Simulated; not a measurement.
Input and command of a calculation (plane waves; scalar-relativistic PAW potentials unless the input names others):

```yaml
crystal:
  lattice:
    - [0.0, 3.3586166863, 3.3586166863]
    - [3.3586166863, 0.0, 3.3586166863]
    - [3.3586166863, 3.3586166863, 0.0]
  atoms:
    - { symbol: Mg, position: [0.75, 0.75, 0.75] }
    - { symbol: Mg, position: [0.25, 0.25, 0.25] }
    - { symbol: Sn, position: [0.0, 0.0, 0.0] }
basis:
  ecutwfc: 420
kpoints:
  mp_gri: { grid: [12, 12, 12] }
hamiltonian:
  xc: pbe
scf:
  occupations: { method: gaussian, width: 0.1 }
  max_iter: 80
output:
  forces: true
  eigenvalues: true
  stress: true
```

```bash
dft run input.yaml --threads 1 --pin off --max-ram 1331MiB --backend cpu --events-out ev --progress --plain --runs-dir out
```

Will this input run?

The program refuses it, because of a misspelt key (the key kpoints.mp_grid typed as mp_gri). With the key spelt rightly it is accepted.

Abridged log:
```
Error: YAML parse error: error: line 13 column 3: unknown field `mp_gri`, expected one of mp_grid, list, band_path, initial_grid, further_shifts
  --> <input>:13:3
   |
11 |   ecutwfc: 420
12 | kpoints:
13 |   mp_gri: { grid: [12, 12, 12] }
   |   ^ unknown field `mp_gri`, expected one of mp_grid, list, band_path, initial_grid, further_shifts
14 | hamiltonian:
15 |   xc: pbe
   |
```